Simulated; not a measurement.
Mg2PbO4 from a database of computed structures, 14 atoms and 116 valence electrons in a cell of about 168 Å³, was run 10 times, each time on 1 × NVIDIA H100 80GB HBM3 with 2 threads of AMD EPYC 7R13 Processor (Zen 3), with other jobs on the host. The times are single readings and vary with the host's load.

| run | k mesh | irreducible k | cutoff (eV) | plane waves | bands | SCF iterations | wall time | peak host memory (GiB) |
| --- | --- | --- | --- | --- | --- | --- | --- | --- |
| relaxation, PBE | 4×2×8 | 30 | 420 | 3405 | 72 | 132 | 19 s | 1.3 |
| relaxation, r2SCAN | 4×2×8 | 30 | 500 | 4257 | 72 | 59 | 16 s | 1.5 |
| bands, PBE | 6×4×8 | 60 | 420 | 3263 | 65 | 7 | 11 s | 1.5 |
| single point, r2SCAN | 6×4×8 | 60 | 500 | 4257 | 65 | 8 | 6.3 s | 1.5 |
| single point, HSE06 | 4×2×4 | 18 | 420 | 3263 | 65 | 19 | 50 s | 3.1 |
| single point, PBE+SOC | 6×4×8 | 60 | 420 | 3263 | 130 | 10 | 16 s | 2.2 |
| field response, r2SCAN | 4×2×6 | 28 | 500 | 4257 | 72 | 16 | 53 s | 3.9 |
| relaxation, PBEsol | 4×2×8 | 30 | 420 | 3279 | 72 | 64 | 9.1 s | 1.3 |
| Γ phonons, PBEsol | 4×2×6 | 28 | 420 | 3279 | 72 | 16 | 41 s | 3.2 |
| single point, PBE0 | 4×2×4 | 18 | 420 | 3263 | 65 | 19 | 59 s | 3 |

The slowest run (single point, PBE0) took about 9 times as long as the quickest (single point, r2SCAN).

Only the levels marked +SOC include spin-orbit coupling.
